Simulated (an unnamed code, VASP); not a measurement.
## One calculation of MgO2, two programs

```
Mg O
1.0
     4.82861    0.00000    0.00000
     0.00000    4.82861    0.00000
     0.00000    0.00000    4.82861
Mg O
4 8
Direct
  0.00000 0.00000 0.00000
  0.50000 0.00000 0.50000
  0.50000 0.50000 0.00000
  0.00000 0.50000 0.50000
  0.58942 0.91058 0.08942
  0.91058 0.08942 0.58942
  0.08942 0.58942 0.91058
  0.41058 0.41058 0.41058
  0.58942 0.58942 0.58942
  0.91058 0.41058 0.08942
  0.08942 0.91058 0.41058
  0.41058 0.08942 0.91058
```

The cell is a database's computed one.

Alike in both runs: functional PBEsol; k mesh 6 × 6 × 6; occupations fermi-dirac, width 0.05 eV; no spin polarisation.

|  | VASP | unnamed code |
| --- | --- | --- |
| version | VASP 6.6.1 | unnamed code |
| potentials or method | VASP PAW PBE potentials, release 64 (Mg, O) | unnamed-code PAW |
| plane-wave cutoff (eV) | 520 | 420 |
| valence electrons in the cell | 56 | 88 |
| task | single point | band structure |

```tsv
	VASP	unnamed code	unnamed code less VASP
gap on the k mesh at the Fermi level (eV)	3.85	3.87	+0.025
least direct gap on the mesh (eV)	3.98	4.00	+0.024
pressure (GPa)	0.3	0.4	+0.11
rms of the force components (eV/Å)	0.083	0.168	+0.0853
```

Atom by atom the forces differ by 0.085 eV/Å (rms over components). The two sets of potentials don't hold the same shells in valence.

Caveats: the PAW data sets were made with another functional, which shifts forces and pressure a little (VASP); the pressure holds a Pulay correction of +0.9 GPa for the finite cutoff (unnamed code); the PAW data sets come from PBE, with cores solved anew for the run's functional, which leaves a small shift of forces and pressure (unnamed code). A k mesh can miss the band edges. PBEsol gaps usually lie below the measured ones, often by a third to a half.

Run times:

|  | VASP | unnamed code |
| --- | --- | --- |
| wall time | not given | 7.7 s |
| run on | 4 cores (one MPI rank each) | 4 threads |
| processor | Intel Xeon Platinum 8375C (Ice Lake) | Arm Neoverse V2 |
| launch command | `mpirun -np 4 vasp_std > vasp.out` | `dft run input.yaml --threads 4 --pin off --max-ram 11264MiB --backend cpu --events-out ev --progress --plain --runs-dir out` |

Each time is that of a single run on a host shared with other jobs, which can slow it. A time includes anything else that the run computed. The unnamed code was a development build.
